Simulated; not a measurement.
The following input was run with an electronic-structure code.

```yaml
crystal:
  lattice:
    - [0.0, 4.4846461135, 4.4846461135]
    - [4.4846461135, 0.0, 4.4846461135]
    - [4.4846461135, 4.4846461135, 0.0]
  atoms:
    - { symbol: K, position: [0.5, 0.5, 0.5] }
    - { symbol: Rb, position: [0.25, 0.25, 0.25] }
    - { symbol: Rb, position: [0.75, 0.75, 0.75] }
    - { symbol: Cr, position: [0.0, 0.0, 0.0], spin: 2.62 }
    - { symbol: F, position: [0.7844040185, 0.2155959815, 0.2155959815] }
    - { symbol: F, position: [0.2155959815, 0.7844040185, 0.2155959815] }
    - { symbol: F, position: [0.2155959815, 0.7844040185, 0.7844040185] }
    - { symbol: F, position: [0.7844040185, 0.2155959815, 0.7844040185] }
    - { symbol: F, position: [0.2155959815, 0.2155959815, 0.7844040185] }
    - { symbol: F, position: [0.7844040185, 0.7844040185, 0.2155959815] }
basis:
  ecutwfc: 420
kpoints:
  mp_grid: { grid: [6, 6, 6] }
  band_path:
    path:
      - [[0.0, 0.0, 0.0], [0.5, 0.0, 0.5], [0.625, 0.25, 0.625]]
      - [[0.375, 0.375, 0.75], [0.0, 0.0, 0.0], [0.5, 0.5, 0.5], [0.5, 0.25, 0.75], [0.5, 0.0, 0.5]]
    npoints: 14
hamiltonian:
  xc: pbe
scf:
  occupations: { method: gaussian, width: 0.02 }
  n_extra_bands: 25
output:
  forces: true
  stress: true
  eigenvalues: true
  populations: true
  dos: { projected: true, de: 0.02, nscf_kmesh: { grid: [9, 9, 9] } }
  bader: true
  write_density: true
  write_potential: true
  elf: true
  volumetric_format: npy
magnetization:
  spin_polarized: true
checkpoint:
  read: start.run
  write: ck
  compress: false
  write_wavefunctions: false
  write_every: 100000
```

Command:
```bash
dft run input.yaml --threads 2 --pin off --max-ram 5120MiB --backend cpu --events-out ev --progress --plain --runs-dir out
```

Theory: DFT PBE, scalar-relativistic, plane waves, PAW.

From the run's log, abridged:

```
scf.n_extra_bands = 25 over 42 filled bands (N_el = 83.0): the run solves 67 bands
Pseudopotentials: kind: paw
Pseudopotential: K, paw, valence charge 9, recommended cutoff 420 eV (normal)
Pseudopotential: Rb, paw, valence charge 9, recommended cutoff 420 eV (normal)
Pseudopotential: Cr, paw, valence charge 14, recommended cutoff 420 eV (normal)
Pseudopotential: F, paw, valence charge 7, recommended cutoff 420 eV (normal)
Functional definition: PBE
Crystal: 10 atoms, lattice volume = 180.391 Å³
Basis set: ecut = 420 eV, 3527 PW (Γ), exchange–correlation on 90×90×90 points (8 copies of the dense FFT grid, shifted against one another)
Bands: 67, of which v1, the nominal top of the filled ones, is band 42 counted from 1 (41 counted from 0)
Symmetry: 48 space group operations
Space group: Fm-3m (ITA 225), of the structure as read, at distance tolerance 5.7e-5 Å
Magnetic group: BNS 225.116 (UNI 1618), of the structure as read, at distance tolerance 5.7e-5 Å
k-points: 16 of 216
Initial density: read from a saved state, or passed on in memory by an earlier SCF of this step, an earlier step, the calling program or the single point that the run made first
Starting moments: Σ|m| = 2.62 μB on 1 of 10 sites; this step starts from the density that it was given
Initial wavefunctions: pseudopotential atomic-orbital guess
Functional: x = pbe(κ = 0.804, μ = 0.21951497), c = pbe(β = 0.06672455)
SCF iter   1: F=—  HF=-16311.989457 eV  |F-HF|=—  |Δ(HF+E_count)|=         —  Δρ=2.89e-7 (↑1.97e-7 ↓2.89e-7) dr2=1.16e-10  dr2_m=1.32e-11  M=3.000 μB ∫|m|=3.151 μB  β_m=0.30  ethr=9.01e-8  ⟨swp⟩=4.9  Hψ=17119  notcnv=0
spin=Collinear: Resta preconditioning applied to the charge; magnetization (m = ρ↑ − ρ↓) channel mixes plain (no charge-response kernel on spin).
SCF iter   2: F=-16311.989458 eV  HF=-16311.989458 eV  |F-HF|=3.64e-12  |Δ(HF+E_count)|=   1.18e-6  Δρ=9.75e-8 (↑7.40e-8 ↓9.75e-8) dr2=2.52e-11  dr2_m=4.39e-13  M=3.000 μB ∫|m|=3.151 μB  ethr=1.00e-12  ⟨swp⟩=12.3  Hψ=13701  notcnv=0
SCF 1 converged in 2 iterations: F = -16311.989458 eV  dr2 = 2.52e-11
SCF converged after 2 iterations
Magnetization: 3.0000 μB (43.0000 up, 40.0000 down)
Absolute magnetization: 3.1605 μB (∫|ρ↑−ρ↓|, with the PAW one-centre terms)
Spin contamination: 0.0122 ħ² per cell (⟨S²⟩ above its minimum at these occupations)
Per-site moments (μB) at R_I (Å): [(-0.00100938, 1.05224738), (0.00072096, 1.31426713), (0.00072096, 1.31426713), (2.37805252, 0.79766913), (0.01571129, 0.79766913), (0.01571129, 0.79766913), (0.01571129, 0.79766913), (0.01571129, 0.79766913), (0.01571129, 0.79766913), (0.01571129, 0.79766913)]
Free energy (F): -16311.989458 eV
Harris-Foulkes:  -16311.989458 eV  (|F-HF|=3.64e-12)
Internal energy: -16311.989458 eV  (E = F + TS)
E sigma→0 (E₀):  -16311.989458 eV
Fermi energy:    5.981925 eV
--- Per-component energies (eV) ---
  E_band       = -783.737999
  E_kinetic    = 2218.634997
  E_local      = -8286.610202  (includes V_loc(G=0)·N_el)
  E_nonlocal   = 879.243347
  E_hartree    = 3186.675017
  E_xc         = -1016.383358
  E_vxc        = -1232.222068  (∫ρ·V_xc dr)
  E_paw        = -8415.473634  (= ΣΔE_a)
  E_vpaw       = -736.146878  (= ΣTr[D̂ρ^β])
  E_aug_tail   = 0.012913  (compensation charges beyond the density's cutoff)
  E_ewald      = -4878.088538
  E_smearing   =  0.000000  (= −TS)
--- Forces (eV/Å), atoms counted from 1 ---
  atom   1  K      0.00000000     0.00000000     0.00000000
  atom   2  Rb     0.00000000     0.00000000     0.00000000
  atom   3  Rb     0.00000000     0.00000000     0.00000000
  atom   4  Cr     0.00000000     0.00000000     0.00000000
  atom   5  F     -0.00004101     0.00000000     0.00000000
  atom   6  F      0.00000000    -0.00004101     0.00000000
  atom   7  F      0.00004101     0.00000000     0.00000000
  atom   8  F      0.00000000     0.00004101     0.00000000
  atom   9  F      0.00000000     0.00000000    -0.00004101
  atom  10  F      0.00000000     0.00000000     0.00004101
--- Stress (GPa, compression-positive) ---
        0.004613       0.000000       0.000000
        0.000000       0.004613       0.000000
        0.000000       0.000000       0.004613
  P = ⅓ Tr σ = 0.0046 GPa (0.046 kbar)
--- Band table (eV; the first three rows and the last of 32) ---
  k-point 0 ↑: bands = ["-67.9225", "-39.2700", "-39.2700", "-39.2700", "-23.9565", "-21.3720", "-21.3415", "-18.1044", "-17.7484", "-17.7484", "-17.7375", "-17.7375", "-17.7375", "-7.5166", "-7.5166", "-7.5166", "-5.5839", "-5.5839", "-5.5839", "-5.4152", "-5.4152", "-5.4152", "-1.0017", "-0.5936", "-0.5936", "-0.1916", "-0.1916", "-0.1916", "0.1494", "0.1494", "0.1494", "1.0996", "1.0996", "1.0996", "1.2735", "1.2735", "1.2735", "1.5957", "1.5957", "1.5957", "4.6666", "4.6666", "4.6666", "7.3487", "7.3487", "8.1826", "10.7785", "10.7785", "11.4521", "11.4521", "11.4521", "12.1522", "12.1522", "12.1522", "13.7138", "14.1611", "14.1611", "14.1611", "14.8158", "14.8158", "15.5799", "15.5799", ...
  k-point 1 ↑: bands = ["-67.9225", "-39.2700", "-39.2700", "-39.2700", "-23.9563", "-21.3694", "-21.3430", "-18.1129", "-17.7562", "-17.7562", "-17.7326", "-17.7300", "-17.7300", "-7.5191", "-7.5175", "-7.5175", "-5.5671", "-5.5671", "-5.5493", "-5.4209", "-5.4209", "-5.4126", "-0.9376", "-0.5576", "-0.5576", "-0.2276", "-0.1893", "-0.1893", "0.0865", "0.1286", "0.1286", "1.0654", "1.0654", "1.1147", "1.1720", "1.2450", "1.2450", "1.5704", "1.5704", "1.5789", "4.6720", "4.6784", "4.6784", "7.3709", "7.3709", "8.4691", "10.9295", "10.9295", "11.3966", "11.5874", "11.5874", "12.0251", "12.1346", "12.1346", "13.5188", "13.8714", "13.8714", "14.4932", "14.8718", "14.8718", "15.5125", "15.5125", ...
  k-point 2 ↑: bands = ["-67.9225", "-39.2700", "-39.2700", "-39.2700", "-23.9559", "-21.3627", "-21.3474", "-18.1293", "-17.7647", "-17.7647", "-17.7234", "-17.7219", "-17.7219", "-7.5241", "-7.5191", "-7.5191", "-5.5252", "-5.5252", "-5.4769", "-5.4405", "-5.4405", "-5.4083", "-0.7879", "-0.4741", "-0.4741", "-0.2936", "-0.1841", "-0.1841", "-0.0594", "0.0759", "0.0759", "0.9683", "0.9947", "0.9947", "1.1486", "1.1927", "1.1927", "1.5194", "1.5194", "1.5417", "4.6828", "4.7011", "4.7011", "7.4149", "7.4149", "9.2129", "11.0504", "11.3354", "11.3354", "11.8333", "11.8912", "11.8912", "12.0633", "12.0633", "13.2546", "13.3156", "13.3156", "14.7186", "14.7900", "14.7900", "15.4006", "15.4006" ...
  k-point 15 ↓: bands = ["-64.9175", "-36.3417", "-36.3417", "-36.3417", "-23.9568", "-21.3556", "-21.3505", "-18.0878", "-17.7287", "-17.7200", "-17.6983", "-17.6948", "-17.6837", "-7.5228", "-7.5130", "-7.5077", "-5.5141", "-5.4835", "-5.4831", "-5.4256", "-5.3877", "-5.3682", "-0.7305", "-0.4791", "-0.3008", "-0.0975", "0.0682", "0.0856", "0.1714", "0.1925", "0.2069", "1.0571", "1.0724", "1.0997", "1.1236", "1.1591", "1.1750", "1.4338", "1.5065", "1.6092", "7.7946", "7.8490", "7.8726", "8.5674", "8.7647", "10.4342", "10.8507", "11.3324", "11.6188", "11.6269", "12.1633", "12.2269", "12.4268", "12.7804", "12.9834", "13.3494", "13.6795", "14.0577", "14.5027", "14.9559", "15.0393", "15.0523", ...
--- Löwdin populations: 10 sites ---
  site symbol q [e]    m [muB]
     0      K      8.1766    -0.0003
     1     Rb      8.1223     0.0110
     2     Rb      8.1223     0.0110
     3     Cr     12.5018     2.7365
     4      F      7.6203     0.0257
     5      F      7.6203     0.0257
     6      F      7.6203     0.0257
     7      F      7.6203     0.0257
     8      F      7.6203     0.0257
     9      F      7.6203     0.0257
  spilling = 0.004280 (of n_electrons = 83.000000)
--- Bader charges: 10 sites ---
  site symbol charge [e]  shift [e]    m [muB]
     0      K      0.8775     0.0000    -0.0005
     1     Rb      0.9067     0.0000     0.0023
     2     Rb      0.9067     0.0000     0.0023
     3     Cr      1.9300     0.0022     2.7736
     4      F     -0.7701     0.0004     0.0370
     5      F     -0.7701     0.0004     0.0370
     6      F     -0.7701     0.0004     0.0370
     7      F     -0.7701     0.0004     0.0370
     8      F     -0.7701     0.0004     0.0370
     9      F     -0.7701     0.0004     0.0370
  estimated error of the sums over rays = 1.2e-4 e
```

The calculation finished and met its thresholds.

It took 2.1 min on 2 threads of AMD EPYC (Zen 3), with other jobs on the host, peak memory 1.2 GiB.

The run starts from the saved density of an earlier one, so iterations and time are fewer than from atoms.

The cell holds one magnetic atom, so it can only be ferromagnetic; an antiferromagnetic order may lie lower.